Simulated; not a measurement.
Relaxed bulk YAu:

Space group Pm-3m (No. 221). a = 3.550 Å, b = 3.550 Å, c = 3.550 Å, α = 90.00°, β = 90.00°, γ = 90.00°
```
atom site symmetry x y z
   Y    1b m-3m  0.5000  0.5000  0.5000
  Au    1a m-3m  0.0000  0.0000  0.0000
```

Miller indices refer to the conventional cell of Pm-3m (No. 221), a = 3.550 Å, b = 3.550 Å, c = 3.550 Å, α = 90.00°, β = 90.00°, γ = 90.00°.

All numbers below come from an electronic-structure code, DFT PBEsol, scalar-relativistic, plane waves, PAW. Cutoff 420 eV, Gaussian smearing of 0.10 eV, no spin polarisation. A dipole correction acts along the normal.

A relaxed slab with low-index faces, about a nanometre thick, has these properties:

- Surface energy (mean of both faces): 1.47 J/m²
- Work function: 4.52 eV (top), 3.45 eV (bottom)
- Dipole of the slab along +c, per cell: -0.07 e·Å

Task: Which low-index plane was cut, and which atoms end it?

Result: The (100) plane, with Au in the top plane and Y in the bottom one as cut, before relaxation. The planes from bottom to top: Y, Au, Y, Au, Y, Au, Y, Au.

Spin-orbit coupling is left out, which matters for the bands of heavy elements. In some of the runs charge leaks into the vacuum, so their work functions can be off.

Timing: 4 of the runs behind this (inputs of 2 to 8 atoms) needed 2.3 s to 5.4 min of wall time each, on one thread of Arm Neoverse V2 (where recorded). Some hosts were shared, and the program was a development build.
